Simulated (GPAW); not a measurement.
**Al3Cu in GPAW: the effect of target pressure**

Al3Cu:

```
CELL_PARAMETERS angstrom
2.77841 0.00000 0.00000
0.00000 2.77841 0.00000
0.00000 0.00000 7.51340
ATOMIC_POSITIONS crystal
Cu 0.00000 0.00000 0.00000
Al 0.50000 0.50000 0.77388
Al 0.50000 0.50000 0.22612
Al 0.00000 0.00000 0.50000
```

The cell comes from a database or a generator and needn't be the stable form of this composition.

Alike in all runs:

```yaml
Program: GPAW 26.7.0
Task: relaxation of cell and atoms
Functional: PBEsol
Potentials_or_basis: PAW data sets generated in the run's folder for this functional
Cutoff: 600 eV
Basis: pw
k_mesh: 8 × 8 × 3
Occupations: fermi-dirac, width 0.05 eV
Spin: no spin polarisation
```

Each run relaxes the cell or the atoms first.

```tsv
target pressure	target pressure	relaxed volume (Å³/atom)
0 GPa	-	?
2 GPa	2 GPa	14.50
5 GPa	5 GPa	14.10
10 GPa	10 GPa	13.57
20 GPa	20 GPa	12.76
30 GPa	30 GPa	12.12
```

**Question.** What does the run with target pressure 0 GPa give?

**Answer.** Relaxed volume 14.75 Å³/atom.

Worked out: In Murnaghan's law V^(-B') rises as a straight line in P. The other rows fit best with B' = 4.0, V0 = 14.77 Å³/atom and B0 = 100 GPa, which gives 14.77 Å³/atom at 0 GPa, against the run's 14.75.

Caveats: with these Cu and Au data sets, volumes or pressures lay over 1.5 % or 2 GPa off other programs in two to four cells of ten; the real-space grid changes only in steps as the cell moves; the volume moved by over 15 % at a fixed basis, so the end points are rough (some runs).

Cost: 6 timed runs behind this (PBEsol cell relaxation; inputs of 4 atoms) took 97 s to 3.2 min of wall time each (median 2.4 min), on one thread of Arm Neoverse V2. The hosts were shared with other jobs, which can slow a run.
